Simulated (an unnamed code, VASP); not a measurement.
**CuO in VASP and in the unnamed code**

INCAR

```
SYSTEM = CuO
PREC = Accurate
ENCUT = 520
EDIFF = 1E-7
ISMEAR = -1
SIGMA = 0.05
LREAL = .False.
LASPH = .True.
NELM = 60
ALGO = Normal
ISIF = 2
LWAVE = .False.
LCHARG = .False.
GGA = RP
NBANDS = 25
```

KPOINTS

```
regular mesh
0
Gamma
  10 10 5
  0 0 0
```

File POSCAR:

```
CuO
1.0
    2.3129614193     -1.6902429297      0.0000000000
    2.3129614193      1.6902429297      0.0000000000
   -0.8489194314      0.0000000000      4.9910602940
Cu O
2 2
Direct
    0.0032000000      0.4968000000      0.0000000000
    0.4968000000      0.0032000000      0.5000000000
    0.5714000000      0.4056000000      0.2537000000
    0.4056000000      0.5714000000      0.7537000000
```

input.yaml

```yaml
crystal:
  lattice:
    - [2.3129614193, -1.6902429297, 0.0]
    - [2.3129614193, 1.6902429297, 0.0]
    - [-0.8489194314, 0.0, 4.991060294]
  atoms:
    - { symbol: Cu, position: [0.0032, 0.4968, 0.0] }
    - { symbol: Cu, position: [0.4968, 0.0032, 0.5] }
    - { symbol: O, position: [0.5714, 0.4056, 0.2537] }
    - { symbol: O, position: [0.4056, 0.5714, 0.7537] }
hamiltonian:
  xc: rpbe
  pseudopotentials: { kind: paw }
kpoints:
  mp_grid: { grid: [10, 10, 5] }
scf:
  occupations: { method: fermi_dirac, width: 0.05 }
output:
  forces: true
  stress: true
  eigenvalues: true
  write_density: true
  write_potential: true
  elf: true
  volumetric_format: npy
```

Alike in both runs: task single point; functional RPBE; k mesh 10 × 10 × 5; occupations fermi-dirac, width 0.05 eV; no spin polarisation.

|  | VASP | unnamed code |
| --- | --- | --- |
| version | VASP 6.6.1 | unnamed code |
| potentials or method | VASP PAW PBE potentials, release 64 (Cu, O) | unnamed-code PAW |
| plane-wave cutoff (eV) | 520 | 420 |
| valence electrons in the cell | 34 | 50 |

VASP gave:

- gap on the k mesh at the Fermi level (eV): none
- pressure (GPa): 20.7
- largest component of the traceless stress (GPa): 3.56
- rms of the force components (eV/Å): 0.514

Question: Estimate the unnamed code's values.

Answer: gap on the k mesh at the Fermi level (eV): none; pressure (GPa): 19.9; largest component of the traceless stress (GPa): 3.44; rms of the force components (eV/Å): 0.500.

Atom by atom the forces differ by 0.025 eV/Å (rms over components). A gap of «none» marks a metal or a gap that the smearing closes. The two sets of potentials don't hold the same shells in valence.

Caveats: the run has no spin polarisation; semilocal functionals often make such compounds metallic where correlation or magnetic order opens a gap, which also shifts bond lengths; so large a pressure means that the cell lies far from this level's equilibrium, or that cutoff or potentials fall short (VASP); the potentials were made for another functional, which shifts forces and pressure (VASP); the pressure holds a Pulay correction of +0.7 GPa for the finite cutoff (unnamed code); the PAW data sets come from PBE, with cores solved anew for the run's functional, which leaves a small shift of forces and pressure (unnamed code).

Run times:

- unnamed code: 12 s of wall time on 2 threads of an Arm Neoverse V1, started by `dft run input.yaml --threads 2 --pin off --max-ram 5632MiB --backend cpu --events-out ev --progress --plain --runs-dir out`.

Each time is that of a single run on a shared host, so it is rough. A time includes anything else that the run computed. The unnamed code was a development build.
